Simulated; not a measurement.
Li4HN (I4_1/a) from LDA to hybrids

Measured values to be reproduced:
- Raman mode: 452 cm⁻¹ (sharp phonon mode, lowest of three listed; Raman microscopy, 532 nm; powder; “Compositional flexibility in Li–N–H materials: implications for ammonia catalysis and hydrogen storage”, 2021, pmc:8294645)
- Raman mode: 584 cm⁻¹ (sharp phonon mode, middle of three listed; Raman microscopy, 532 nm; powder; “Compositional flexibility in Li–N–H materials: implications for ammonia catalysis and hydrogen storage”, 2021, pmc:8294645)
- Raman mode: 775 cm⁻¹ (sharp phonon mode, highest of three listed; Raman microscopy, 532 nm; powder; “Compositional flexibility in Li–N–H materials: implications for ammonia catalysis and hydrogen storage”, 2021, pmc:8294645)

The calculated numbers come from a PAW code. No spin polarisation; the structure comes from an open crystallographic database, the properties from the calculation.

Structure: Li4HN (from a published structure, hydrogen sites as listed), at its r2SCAN minimum. It is tetragonal, I4_1/a (No. 88); a = 4.832 Å, c = 9.832 Å in the conventional setting, 9.56 Å³ an atom. Li has 1 H at 1.93 Å and 2 N at 2.01–2.06 Å; H has 4 Li at 1.93 Å; N has 8 Li at 2.01–2.06 Å.

Relaxed lattice by functional, symmetry kept:
```json
{"functional": "PBE", "k mesh": "6×6×6", "a (Å)": "4.848", "c (Å)": "9.884", "volume (Å³/atom)": "9.68"}
{"functional": "r2SCAN", "k mesh": "6×6×6", "a (Å)": "4.832", "c (Å)": "9.832", "volume (Å³/atom)": "9.56"}
{"functional": "PBEsol", "k mesh": "6×6×6", "a (Å)": "4.812", "c (Å)": "9.815", "volume (Å³/atom)": "9.47"}
{"functional": "LDA", "k mesh": "6×6×6", "a (Å)": "4.726", "c (Å)": "9.639", "volume (Å³/atom)": "8.97"}
```
Measured at 293 K (Crystallography Open Database): 9.79 Å³ an atom, which includes thermal expansion and zero-point motion.

Band edges at fixed r2SCAN geometry:
```
   level  k mesh  gap (eV)      kind                  edges  least direct gap (eV)       rough cost
     LDA   8×8×8      1.98  indirect  (1/4, 1/6, 0.188) → Γ                   2.36  22 core-seconds
  r2SCAN   8×8×8      2.47  indirect  (1/4, 1/6, 0.188) → Γ                   2.85  30 core-seconds
   HSE06   4×4×4      3.01  indirect  (1/4, 1/6, 0.188) → Γ                   3.41   6 core-minutes
DDH-PBE0   4×4×4      3.32  indirect  (1/4, 1/6, 0.188) → Γ                   3.71   7 core-minutes
    PBE0   4×4×4      3.71  indirect  (1/4, 1/6, 0.188) → Γ                   4.11   8 core-minutes
 r2SCAN0   4×4×4      4.01  indirect  (1/4, 1/6, 0.188) → Γ                   4.41   8 core-minutes
```
Wave cutoffs: 420 eV, 500 eV (r2SCAN, r2SCAN0).
Points off the special ones are mesh points or PBE's searched band edges, reused at the other levels. PBE's own run along the path (2.05 eV) came before the search for the edges and missed one, so it isn't listed.
Costs come from shared machines and give only the order. The runs had 4 threads of Intel(R) Xeon(R) Platinum 8259CL CPU @ 2.50GHz (Skylake/Cascade Lake) (shared host).

HSE06 gives an indirect gap of 3.01 eV, from k = (1/4, 1/6, 0.188) to Γ; the least direct gap is 3.41 eV at Γ.

All these functionals give a gap of the same kind, indirect.

r2SCAN (ground state on 6×6×6): The clamped-ion dielectric constant comes out as 4.79 along x and y, 4.22 along z. Born charges, averaged over directions: Li +0.84, H -0.98, N -2.39 e. PBE (ground state on 6×6×6): The electronic dielectric tensor ε∞ is 5.38 along x and y, 4.75 along z. Born charges, averaged over directions: Li +0.84, H -0.97, N -2.38 e.

On the PBEsol cell (a = 4.812 Å, c = 9.815 Å), with PBEsol: All optical modes at Γ are real, from 174 to 896 cm⁻¹ without the longitudinal term; this says nothing of other wave vectors. With the long-range field the highest mode reaches 954 cm⁻¹. The clamped-ion dielectric constant comes out as 5.54 along x and y, 4.89 along z. With the ions relaxed, ε⁰ is 12.7 along x and y, 10.1 along z. Born charges, averaged over directions: Li +0.84, H -0.94, N -2.41 e.

Comparison with experiment:
- Raman mode at 452 cm⁻¹ (sharp phonon mode, lowest of three listed): the nearest PBEsol mode at Γ lies at 460 cm⁻¹ (+1.9 %).
- Raman mode at 584 cm⁻¹ (sharp phonon mode, middle of three listed): the nearest PBEsol mode at Γ lies at 573 cm⁻¹ (-1.9 %).
- Raman mode at 775 cm⁻¹ (sharp phonon mode, highest of three listed): the nearest PBEsol mode at Γ lies at 790 cm⁻¹ (+1.9 %).
Reports marked as nanostructured, strained, doped, implanted or mixed samples, and transport gaps, were set aside. Modes are paired by degeneracy and infrared activity, where the label gives them, and frequency; they are harmonic.

Coordinates of k points refer to the reciprocal vectors of the primitive cell of the runs.

The meshes of the hybrids are coarse, so their gaps aren't converged to the digits shown.
